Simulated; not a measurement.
# Levels of theory for K4V2O7 (C2/m)

All numbers come from a plane-wave code. Calculated for a static, non-magnetic cell.

Structure: K4V2O7 (C2/m) from a database of computed structures, at its r2SCAN minimum. It is monoclinic, C2/m (No. 12); conventional cell a = 10.327 Å, b = 6.198 Å, c = 7.208 Å, β = 102.1°, 17.35 Å³ an atom. K is surrounded by 10 O at 2.76–3.32 Å; K is surrounded by 6 O at 2.58–3.03 Å; K is surrounded by 8 O at 2.62–3.10 Å; V is surrounded by 4 O at 1.68–1.81 Å; O is surrounded by 1 V at 1.68 Å and 5 K at 2.62–3.30 Å; O is surrounded by 1 V at 1.68 Å and 5 K at 2.58–3.32 Å; O is surrounded by 2 V at 1.81 Å and 4 K at 3.10–3.11 Å.

```cif
data_structure
_symmetry_space_group_name_H-M 'C2/m'
_symmetry_Int_Tables_number 12
_cell_length_a 10.3274
_cell_length_b 6.1980
_cell_length_c 7.2076
_cell_angle_alpha 90.000
_cell_angle_beta 102.131
_cell_angle_gamma 90.000
_cell_volume 451.05
loop_
_atom_site_label
_atom_site_type_symbol
_atom_site_symmetry_multiplicity
_atom_site_Wyckoff_symbol
_atom_site_fract_x
_atom_site_fract_y
_atom_site_fract_z
_atom_site_occupancy
K1 K 4 i 0.32351 0.00000 0.30096 1
K2 K 2 c 0.00000 0.00000 0.50000 1
K3 K 2 a 0.00000 0.00000 0.00000 1
V1 V 4 i 0.36232 0.00000 0.79749 1
O1 O 4 i 0.21394 0.00000 0.85883 1
O2 O 8 j 0.38005 0.22191 0.67098 1
O3 O 2 b 0.50000 0.00000 0.00000 1
```

On this one geometry the levels give:
```csv
level,k mesh,gap (eV),kind,edges,least direct gap (eV)
PBE,6×6×4,3.50,indirect,Γ → Y₂,3.55
r2SCAN,6×6×4,3.87,indirect,Γ → Y₂,3.90
HSE06,4×4×2,5.07,indirect,Γ → Y₂,5.11
PBE0,4×4×2,5.84,indirect,Γ → Y₂,5.89
```
PBE: smearing of 0.02 eV; the others have fixed occupations.
Wave cutoffs: 420 eV, 500 eV (r2SCAN).

With HSE06 the valence top lies at Γ and the conduction bottom at Y₂, 5.07 eV higher; the smallest vertical gap, at Γ, is 5.11 eV.

r2SCAN covers 23 % of the step from PBE to HSE06. Direct and least gap lie within 0.04 eV at some levels, so the kind of gap isn't settled.

r2SCAN (ground state on 4×4×4): The clamped-ion dielectric constant comes out as a tensor with principal values 2.74, 2.76, 2.84. Born charges, averaged over directions: K +1.18 to +1.35, V +3.34, O -2.04 to -1.59 e. The program notes that the ground state's band table doesn't vouch for all the bands that the response reads.

The meshes of the hybrids are coarse, so their gaps aren't converged to the digits shown.

Run times: 7 timed runs behind this (inputs of 13 atoms) took 4.8 s to 1.7 min of wall time each (median 53 s), on one NVIDIA H100 GPU, with 2 threads of AMD EPYC 7R13 (Zen 3). For example: r2SCAN single point, 4.8 s; PBE band structure, 7.6 s; r2SCAN relaxation, 35 s; HSE06 single point, 53 s; PBE relaxation, 62 s; PBE0 single point, 1.7 min. Each time covers all that its run computed. The hosts were shared with other jobs. The program was a development build.
